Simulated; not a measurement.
**Li3Sb: the effect of functional**

Li3Sb:

```
Sb Li
1.0
     0.00000    3.31552    3.31552
     3.31552    0.00000    3.31552
     3.31552    3.31552    0.00000
Sb Li
1 3
Cartesian
  0.0000 0.0000 0.0000
  1.6578 1.6578 1.6578
  4.9733 4.9733 4.9733
  3.3155 3.3155 3.3155
```

The cell comes from a database or a generator and needn't be the stable form of this composition.

The cell isn't the ideal one: volume scaled by 1.04.

Alike in all runs:

| Property | Result |
| --- | --- |
| Program | unnamed code |
| Task | single point |
| Potentials or basis | all-electron LAPW, scalar-relativistic |
| Cutoff | 133 eV (chosen from the basis error) |
| Basis error allowed | 0.002 eV/atom |
| k mesh | 7 × 7 × 7 |
| Occupations | fermi-dirac, width 0.05 eV |
| Spin | no spin polarisation |

```tsv
functional	gap on the mesh (eV)	pressure (GPa)
LDA	0.81	-3.4
PBEsol	?	?
r2SCAN	1.18	-1.2
```

What does the run with functional PBEsol give?

gap on the mesh 0.78 eV; pressure -2.0 GPa.

Caveats: spin-orbit coupling is left out, which moves the levels of the heavy elements; an odd mesh through Γ misses points on the zone boundary, where band edges often lie.

Wall times with 4 atoms in the input: LDA single point, 1.2 s; PBEsol single point, 1.4 s; r2SCAN single point, 1.7 s. They ran on 2 threads of Intel Xeon 6975P-C (Granite Rapids). The times give a sense of scale, and aren't a controlled comparison. The hosts were shared with other jobs. The program was a development build.
